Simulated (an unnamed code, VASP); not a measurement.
W2C in VASP and in the unnamed code

```
W C
1.0
     3.07005    0.00000    0.00000
    -1.53502    2.65874    0.00000
     0.00000    0.00000    4.67843
W C
2 1
Direct
  0.66667 0.33333 0.25367
  0.33333 0.66667 0.74633
  0.00000 0.00000 0.00000
```

The cell comes from a database or a generator and needn't be the stable form of this composition.

Alike in both runs: task single point; functional HSE(alpha, omega); k mesh 5 × 5 × 3; occupations fermi-dirac, width 0.05 eV; no spin polarisation.

|  | VASP | unnamed code |
| --- | --- | --- |
| version | VASP 6.6.1 | unnamed code |
| potentials or method | VASP PAW PBE potentials, release 64 (W_sv, C) | unnamed-code PAW |
| plane-wave cutoff (eV) | 520 | 420 |
| valence electrons in the cell | 32 | 32 |

```csv
,VASP,unnamed code,unnamed code less VASP
gap on the k mesh at the Fermi level (eV),none,none,-
pressure (GPa),-10.2,-10.2,0.00
largest component of the traceless stress (GPa),0.85,0.94,+0.088
rms of the force components (eV/Å),0.332,0.351,+0.0191
```

Atom by atom the forces differ by 0.019 eV/Å (rms over components). A gap of «none» marks a metal or a gap that the smearing closes. With one functional, cell and mesh, what is left measures potentials, basis and numerics.

Caveats: the k mesh is coarse (spacing up to 0.47 Å⁻¹), so the values aren't converged, least of all with exact exchange; the PAW data sets were made with another functional, which shifts forces and pressure a little (VASP); the PAW data sets come from PBE, with cores solved anew for the run's functional, which leaves a small shift of forces and pressure (unnamed code); the thresholds are loose for stress (unnamed code). Spin-orbit coupling is left out, which matters for the levels of W.

How long it took:

- unnamed code: 12 s of wall time on 1 NVIDIA H100 GPU, with 2 threads of an AMD EPYC 7R13 (Zen 3).

Each run was timed once on a shared host, so it is rough. A time includes anything else that the run computed. The unnamed code was a development build.
